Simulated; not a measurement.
CaIn: what symmetry allows forces and stress to be

```
Ca In
1.0
     3.84337    0.00000    0.00000
     0.00000    3.84337    0.00000
     0.00000    0.00000    3.84337
Ca In
1 1
Direct
  0.00000 0.00000 0.00000
  0.50000 0.52342 0.50000
```

The calculation used DFT PBEsol, scalar-relativistic, plane waves, PAW.

Settings: cutoff 420 eV, Γ-centred mesh 10×10×10 on the computed 2-atom cell, Gaussian smearing of 0.10 eV; no spin polarisation.

This distorted cell has space group P4mm, with 8 operations.

Question: Without a calculation: in which directions can each atom feel a force?

Answer: A force must be left unchanged by every operation that keeps its atom in place, so it lies in the space that those operations leave fixed. Atoms that the group maps onto each other feel forces of one size.
```
atom site symmetry operations at the site equivalent to atom allowed force (Cartesian)
 Ca1            4mm                       8                   1   along (0.00, 1.00, 0.00)
 In2            4mm                       8                   2   along (0.00, 1.00, 0.00)
```

That leaves 2 independent force components of 6, tied by 1 condition that the forces sum to zero, so 1 remains. A relaxation in this cell that keeps the symmetry moves the atoms in these directions alone.

Question: And the stress tensor?

Answer: It must be invariant under the point group, which leaves 2 independent components: yz, xz, xy vanish; xx = zz.

Question: Do the computed values obey this?

Answer: Yes. Forces (eV/Å):
```
Ca1  0.000  0.213  0.000
In2  0.000 -0.213  0.000
```

Stress (GPa, compression positive, xx yy zz yz xz xy): -1.18 -1.24 -1.18 0.00 0.00 0.00. The program imposes the same operations on density, forces and stress, so this confirms the analysis and is no independent test of the calculation.

The PBEsol single point behind this (2 atoms in its input) needed 23 s on one thread (processor not recorded). Command: `dft run input.yaml --threads 1 --pin off --max-ram 1331MiB --backend cpu --events-out ev --progress --plain --runs-dir out`. The program was a development build.
